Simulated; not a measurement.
Crystal: Nb.

```
Nb
1.0
    -1.66395    1.66395    1.66395
     1.66395   -1.66395    1.66395
     1.66395    1.66395   -1.66395
Nb
1
Direct
  0.00000 0.00000 0.00000
```

- Program: an electronic-structure code
- Task: relaxation of cell and atoms
- Functional: RPBE
- Dispersion: D3(BJ)
- Potentials or basis: built-in PAW
- Cutoff: 420 eV (not typed: the program's choice for these potentials)
- k mesh: 11 × 11 × 11
- Occupations: fermi-dirac, width 0.05 eV
- Spin: no spin polarisation

At the start: volume 18.43 Å³/atom.

**Question.** Where does the relaxation end?

**Answer.** It ends after 6 steps and the volume is 14.21 Å³/atom (-22.9 %); space group Im-3m (No. 229, to 0.05 Å).

The path:
```csv
step,energy change (eV),largest force (eV/Å),volume (Å³)
1,0.0000,0.0000,18.43
2,-0.5616,0.0000,15.86
3,-0.6799,0.0000,13.72
4,-0.6941,0.0000,14.28
5,-0.6944,0.0000,14.21
6,-0.6935,0.0000,14.21
```

Final structure:
```
CELL_PARAMETERS angstrom
-1.52589 1.52589 1.52589
1.52589 -1.52589 1.52589
1.52589 1.52589 -1.52589
ATOMIC_POSITIONS crystal
Nb 0.00000 0.00000 0.00000
```

Caveat: the volume moved by over 15 %; the plane-wave basis is chosen anew once the cell has moved, so the energies of steps on either side of that aren't comparable; the volume moved by -23 % from the deposited cell, more than functionals usually miss; the PAW data sets come from PBE, with cores solved anew for the run's functional, which leaves a small shift of forces and pressure.

The RPBE+D3(BJ) cell relaxation behind this took 3 s of wall time on 2 threads of Intel Xeon at 2.7 GHz, with a peak memory of 0.31 GiB. Launch command: `dft run input.yaml --threads 2 --pin off --max-ram 5632MiB --backend cpu --events-out ev --progress --plain --runs-dir out`. The host was shared with other jobs. The program was a development build.
